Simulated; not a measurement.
# GdS: energy less free atoms and pressure against volume scale

Periodic Kohn-Sham DFT of a crystal at fixed atoms, scaled to volume_scale times the given cell; pressure positive in compression, energy less spherical unpolarised free atoms, largest_vzz the field gradient of largest size among the nuclei. The results are calculated, by an electronic-structure code.

The cell before it is scaled or strained (space group Fm-3m, No. 225):
```
CELL_PARAMETERS angstrom
0.00000 2.79560 2.79560
2.79560 0.00000 2.79560
2.79560 2.79560 0.00000
ATOMIC_POSITIONS crystal
Gd 0.00000 0.00000 0.00000
S 0.50000 0.50000 0.50000
```

Settings of every row: method all-electron LAPW; functional PBEsol; relativity scalar; k mesh 10x10x10; filling fermi-dirac; smearing width 0.05 eV; basis error target 0.25 meV/atom; nucleus gaussian.

Atom:
| element | start moment (bohr magneton) |
| --- | --- |
| Gd | 7 |
| S | 0 |

Limits: no spin-orbit coupling on heavy atoms; open f shell, the state may not be the lowest; the cell comes from a prototype or a list of computed structures and needn't be the stable phase; with one magnetic atom in the cell only parallel moments are possible.

| row | volume scale | V (Å³/atom) | energy less free atoms (eV/atom) | pressure (GPa) |
| --- | --- | --- | --- | --- |
| 1 | 0.95 | 20.756 | -11.6017 | 1.454 |
| 2 | 0.975 | 21.302 | ? | ? |
| 3 | 1 | 21.849 | -11.5954 | -3.098 |
| 4 | 1.025 | 22.395 | -11.5816 | -4.927 |
| 5 | 1.05 | 22.941 | -11.562 | -6.508 |

Cell moment is 6.75 bohr magneton in every row.

Question: what energy less free atoms and pressure should row 2 give?

Worked fit of energy less free atoms. Take u = (V_r/V)^(2/3) − 1 with V_r = 22.122 Å³ an atom, which is twice the finite (Eulerian) strain; such expansions in the strain, on which the Birch-Murnaghan equation of state is built, carry the rest volume and the bulk modulus. The shown rows have u = 0.04341, 0.00831, -0.00814, -0.02394. Least squares give energy less free atoms = −11.58929 − 0.8369 × u + 12.692 × u² eV/atom; a straight line predicts inner rows, each left out in turn, worse (root mean square 0.0088 against 8.2e-05 eV/atom). All shown rows lie on it to the printed digit. The withheld row has u = 0.0255, so the fit gives −11.58929 − 0.8369 × (0.0255) + 12.692 × (0.0255)² = -11.6024 eV/atom.

The calculation gave -11.6024 eV/atom. The fit meets it to the printed digit.

Worked fit of pressure. Take u = (V_r/V)^(2/3) − 1 with V_r = 22.122 Å³ an atom, which is twice the finite (Eulerian) strain; such expansions in the strain, on which the Birch-Murnaghan equation of state is built, carry the rest volume and the bulk modulus. The shown rows have u = 0.04341, 0.00831, -0.00814, -0.02394. Least squares give pressure = −4.0462 + 111.298 × u + 354.77 × u² GPa; a straight line predicts inner rows, each left out in turn, worse (root mean square 0.25 against 0.0034 GPa). The rows lie off it by 0.000, -0.001, 0.002, -0.001. The withheld row has u = 0.0255, so the fit gives −4.0462 + 111.298 × (0.0255) + 354.77 × (0.0255)² = -0.977 GPa.

The calculation gave -0.986 GPa. The fit lies 0.009 GPa (0.11 % of the column's range) above it; its largest miss of a shown row is 0.002 GPa.

Timing: 5 timed runs behind this (inputs of 2 atoms) needed 40 to 71 s of wall time each (median 50 s), on one thread (processor not recorded). The program was a development build.
